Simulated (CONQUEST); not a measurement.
# LaS (Fm-3m) in CONQUEST: further runs

The runs below take LaS through single point, with LDA, LDA-VWN.

Program: CONQUEST 1.3. These are calculated values, not measurements. Logs are shortened: lines on timing, memory, paths and dates and some standing lists are left out, and cuts for length are marked.

## Step 1: The crystal as given

It takes space group Fm-3m (No. 225, cubic). The conventional cell has a = 5.854 Å, b = 5.854 Å, c = 5.854 Å, α = 90.00°, β = 90.00°, γ = 90.00°. Around La (site symmetry m-3m) lie 6 S at 2.93 Å. S (site symmetry m-3m) is surrounded by 6 La at 2.93 Å.

## Step 2: Single point, LDA, collinear spin, random start

Contents of Conquest_input:

```
IO.Title LaS
IO.Coordinates coords.dat
IO.FractionalAtomicCoords T
IO.Iprint 2
IO.Iprint_init 1
General.NumberOfSpecies 3
General.PseudopotentialType hamann
General.FunctionalType 3
General.DifferentFunctional T
AtomMove.TypeOfRun static
AtomMove.FullStress T
Grid.GridCutoff 120
DM.SolutionMethod diagon
Diag.MPMesh T
Diag.GammaCentred T
Diag.MPMeshX 7
Diag.MPMeshY 7
Diag.MPMeshZ 5
Diag.kT 0.01469973
minE.SCTolerance 1e-6
SC.MaxIters 100
IO.AtomChargeOutput T
Spin.SpinPolarised T
Spin.FixSpin F
SC.LinearMixingFactor 0.3
SC.MaxPulay 8
General.NeutralAtom F
IO.DumpChargeDensity T
IO.DumpTotPot T
%block ChemicalSpeciesLabel
1 138.910 La_1
2 138.910 La_2
3 32.070 S
%endblock
%block La_1
Atom.SpinNeUp 5.3500
Atom.SpinNeDn 5.6500
%endblock
%block La_2
Atom.SpinNeUp 5.4200
Atom.SpinNeDn 5.5800
%endblock
%block S
Atom.SpinNeUp 3.0000
Atom.SpinNeDn 3.0000
%endblock
```

Contents of coords.dat:

```
    7.8223381728     0.0000000000     0.0000000000
    0.0000000000     7.8223381728     0.0000000000
    0.0000000000     0.0000000000    11.0624567336
4
  0.0000000000   0.0000000000   0.0000000000 1 T T T
  0.5000000000   0.5000000000   0.5000000000 2 T T T
  0.0000000000   0.0000000000   0.5000000000 3 T T T
  0.5000000000   0.5000000000   0.0000000000 3 T T T
```

Potentials or basis: PseudoDojo NC PBEsol, DZ, grid cutoff 120 Ha.

Started as:

```
> Conquest
```

The program printed:

```text
Simulation cell dimensions:     7.8223 a0 x     7.8223 a0 x    11.0625 a0

      Atomic coordinates (a0)
         Atom         X         Y         Z  Species
            1    0.0000    0.0000    0.0000        1
            2    3.9112    3.9112    5.5312        2
            3    0.0000    0.0000    5.5312        3
            4    3.9112    3.9112    0.0000        3

         Monkhorst-Pack mesh:   7 x   7 x   5 gamma-centred
        This calculation includes non-local pseudopotentials,
         with a maximum core radius of      7.86147460

    Job title: LaS
    Job to be run: static calculation

    Ground state search:
      Support functions represented with PAO basis
      1:1 PAO to SF mapping
      Spin-polarised electrons; population difference free
      Solving for the K matrix using diagonalisation
      Using Fermi-Dirac smearing

    Integration grid size:     40 x   40 x   60

    Integration grid spacing:  0.196 a0 x 0.196 a0 x 0.184 a0

    Number of species:  3
    --------------------------------------------------------
    |   #  mass (au)  Charge (e)  SF Rad (a0)  NSF  Label  |
    --------------------------------------------------------
    |   1    138.910      11.000        8.213   16  La_1   |
    |   2    138.910      11.000        8.213   16  La_2   |
    |   3     32.070       6.000        6.453    8  S      |
    --------------------------------------------------------
          SCF tolerance:                 0.00000100
          SCF iterations:               100

    The functional used will be LSDA PW92

           radial cut-off to be used is taken to be max PAO cut-off radius for this species:    7.861475

           greatest ang. mom. for making density from PAOs:  2

           radial cut-off to be used is taken to be max PAO cut-off radius for this species:    7.861475

           greatest ang. mom. for making density from PAOs:  2

           radial cut-off to be used is taken to be max PAO cut-off radius for this species:    6.083497

           greatest ang. mom. for making density from PAOs:  1
    Minimum blocs/proc is     1500. Maximum blocs/proc is     1500

         edge lengths of orthorhombic supercell:    7.822338    7.822338   11.062457 a.u.

         set_ewald: cartesian components of real-cell primitive translations vectors:

         vector no:  1:    7.822338    0.000000    0.000000
         vector no:  2:    0.000000    7.822338    0.000000
         vector no:  3:    0.000000    0.000000   11.062457

         volume of real-space cell:         676.900383

         const_zeta_0:  0.142859067326E+01 const_zeta_1:  0.285718134653E+01
         const_phi_0:  0.512458973910E+01 const_phi_1:  0.512458973910E+01
         total charge:  0.340000000000E+02 mean-square charge:  0.785000000000E+02
         mean number density:  0.590928901985E-02 mean interparticle distance:  0.343130023259E+01

         cartesian components of reciprocal-space primitive vectors:

         basis vector no:  1:    0.803236    0.000000    0.000000
         basis vector no:  2:    0.000000    0.803236    0.000000
         basis vector no:  3:    0.000000    0.000000    0.567974

         radius of sphere inscribed in real-space cell:    3.911169

         no. of atoms in cell:    4

         lower bound on inter-particle separation:    3.911169

         run_mode:  0
 Ewald gamma:  0.646874497804E-01
 Ewald real_space cutoff distance:  0.201487954378E+02
 Ewald recip-space cutoff wavevector:  0.260674838604E+01

         set_ewald: Ewald Gaussian self-energy: -0.450572546701E+02 Ewald net-charge energy: -0.414698936295E+02

         integer limits for recip-space covering set:    3    3    4

         nos of partitions in cell edges:    2    2    4

         partition cell vectors:

         partition cell vector no:    1       3.911169    0.000000    0.000000
         partition cell vector no:    2       0.000000    3.911169    0.000000
         partition cell vector no:    3       0.000000    0.000000    2.765614

         diameter of sphere circumscribed round partition cell:    6.184101

        +++ ng_cover:      3920
        +++ ncoverx, y, z:      14      14      20
        +++ nspanlx, y, z:       6       6       8
        +++ nx_origin, y, z:       1       1       1
    set_atom_dens: In set_atomic_density, electrons (spin=1):      16.770000000000
    set_atom_dens: In set_atomic_density, electrons (spin=2):      17.230000000000
 matrix_size & matrix_size_padH =           48          48

         ++++++ Ewald real-space energy:  0.792999493241E+01

         Ewald total energy: -0.780719967764E+02
    new_SC_potl: Starting.  Tolerance:  0.10000E-05

    PulayMixSC: Starting Pulay mixing, A_up =  0.300 A_dn =  0.300
    PulayMixSC: Spin populations are to be relaxed.
          Harris-Foulkes Energy            :       -92.475384626657316 Ha
          GroundState Energy (E-(1/2)TS)   :       -92.491035374272926 Ha
          Free Energy (E-TS)               :       -92.506686121888549 Ha
          DFT Total Energy                 :       -92.455170065855086 Ha
          Total number of electrons        :        33.999999999998806
          Number of electrons spin up      :        16.770000000000348
          Number of electrons spin down    :        17.229999999998455
          Spin polarisation (NeUP - NeDN)  :        -0.459999999998107
    PulayMixSC: Pulay iteration     1 residual:              0.17379E-02
          Harris-Foulkes Energy            :       -92.467536981921583 Ha
          GroundState Energy (E-(1/2)TS)   :       -92.483256662227703 Ha
          Free Energy (E-TS)               :       -92.498976342533823 Ha
          DFT Total Energy                 :       -92.466020221095235 Ha
          Total number of electrons        :        34.000016532130203
          Number of electrons spin up      :        16.830774893177132
          Number of electrons spin down    :        17.169241638953068
          Spin polarisation (NeUP - NeDN)  :        -0.338466745775936
[... 31 lines left out ...]
          DFT Total Energy                 :       -92.466719087805117 Ha
          Total number of electrons        :        34.000058040213261
          Number of electrons spin up      :        16.998666182727643
          Number of electrons spin down    :        17.001391857485618
          Spin polarisation (NeUP - NeDN)  :        -0.002725674757976
    PulayMixSC: Pulay iteration     6 residual:              0.60559E-05
          Harris-Foulkes Energy            :       -92.466714471370253 Ha
          GroundState Energy (E-(1/2)TS)   :       -92.482489465975789 Ha
          Free Energy (E-TS)               :       -92.498264460581311 Ha
          DFT Total Energy                 :       -92.466714470869235 Ha
          Total number of electrons        :        34.000058133587089
          Number of electrons spin up      :        16.999985033695971
          Number of electrons spin down    :        17.000073099891118
          Spin polarisation (NeUP - NeDN)  :        -0.000088066195147
    PulayMixSC: Pulay iteration     7 residual:              0.71992E-06
    PulayMixSC: Reached SCF tolerance of  0.71992E-06 after      7 iterations
      | Number of electrons (u/d)=        16.999985       17.000073
      |* band energy as 2Tr[K.H] =       -22.121066544020138 Ha
      |  ion-ion energy          =       -78.071996776362639 Ha
      |  Ha correction           =        -8.483237643760098 Ha
      |  XC correction           =        -4.392810391949667 Ha
      | GS Energy as E-(1/2)TS   =       -92.482489465975789 Ha
      | Free Energy as E-TS      =       -92.498264460581311 Ha
      |* Harris-Foulkes energy   =       -92.466714471370253 Ha
      |* DFT total energy        =       -92.466714470869235 Ha
      |  estimated accuracy      =        -0.000000000501018 Ha

    force: Forces on atoms (Ha/a0)
    force:  Atom   X              Y              Z
    force:     1  -0.0000000000  -0.0000000000  -0.0000000000
    force:     2  -0.0000000000   0.0000000000  -0.0000000000
    force:     3   0.0000000000  -0.0000000000   0.0000000000
    force:     4  -0.0000000000  -0.0000000000  -0.0000000000

    force: Maximum force :        0.00000000(Ha/a0) on atom         2 in z direction
    force: Force Residual:        0.00000000 Ha/a0
    force: Total stress:         -2.30991343     0.00000000     0.00000000 GPa
                             0.00000000    -2.30991343     0.00000000
                             0.00000000     0.00000000    -2.32120005
    force: Average pressure:      2.31367564 GPa

    force: Finished force
    get_E_and_F: Change in energy during last step of electronic optimisation:  0.49111E-05

    BIBLIOGRAPHY: Please consider citing the following references in the conquest.bib file

    CONQUEST:         Bowler2002pt, Miyazaki2004, Nakata2020
    Basis:            Bowler2019
    DM:               Bowler:2006xr
    Pseudopotentials: Hamann2013, Bowler2019
    XC functional:    Perdew1992

    Warnings written to file Conquest_warnings; please check
```

Run time: 53 s. Hardware: 1 thread of Intel Xeon Platinum 8488C (Sapphire Rapids), shared host; peak memory 0.67 GiB.

The run converged, but some of its settings lie outside the range that counts as converged (typed here: General.NeutralAtom = F), so its numbers aren't taken as properties of the crystal.

Results:

```
Free energy            : -2517.0060 eV
Pressure               : 2.3 GPa
Band gap on the k mesh : none (metal or under the smearing width)
Net moment             : 0.00 μB per cell
Mulliken charges       : La +0.74; S -0.74 e
```

Caveat: the potentials were made for another functional, which shifts forces and pressure; the atomic basis is small; Mulliken charges move with the basis; the basis of atomic orbitals isn't converged, which shifts pressures, moduli and gaps.

[end of part 1 of 2]
